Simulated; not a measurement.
## HfCo: strain energy, fitted

HfCo, Pm-3m, a = 3.110 Å. The structure is a COD entry; whether it is the stable form wasn't checked. The program: PBEsol, PAW, 420 eV, Γ-centred 14×14×14 mesh on 2 atoms, Gaussian smearing 0.10 eV; no spin polarisation. Series: equal strain along all axes, cell held, atoms fixed by symmetry; x is the strain in per cent. y is the free energy over the unstrained cell, V0 = 15.040 Å³/atom.

```
x (%) y (meV/atom)
 -6.0             ?
 -4.0        136.51
 -2.0         32.13
  0.0          0.00
  2.0         28.59
  4.0        107.83
  6.0        228.85
```

**Question.** Fit y = c2 x² + c3 x³ to the other rows, turn c2 into a modulus, and predict the missing energy.

**Answer.** Least squares on the rows shown. y = 7.6510 x² − 0.21694 x³. In eV per unit strain² c2 is 76.51; the stiffness is B for this strain (E = 9/2 B V0 ε², shape held): 2 × 76.51 × 160.2 / (9 × 15.040) = 181 GPa. At x = -6.0 the fit asked for gives 322.30 meV/atom. The run gave 326.31 meV/atom, so the fit is 4.01 meV/atom too low, 1.2 % of the span of the series, against an rms of 0.38 meV/atom on the fitted rows. The row lies outside the fitted range. With a term in x⁴ added, a fit to the same known rows predicts 325.66 meV/atom, so most of the miss is curvature that the known rows already hold.

Spin polarisation was left out, and a magnetic state may lie lower. Spin–orbit coupling is left out, which can shift energies with elements as heavy as these.

Time and hardware: 7 of the runs behind this (PBEsol single point; inputs of 2 atoms) needed 3.7 to 7.2 s of wall time each (median 5.3 s), on one thread (processor not recorded). The program was a development build.
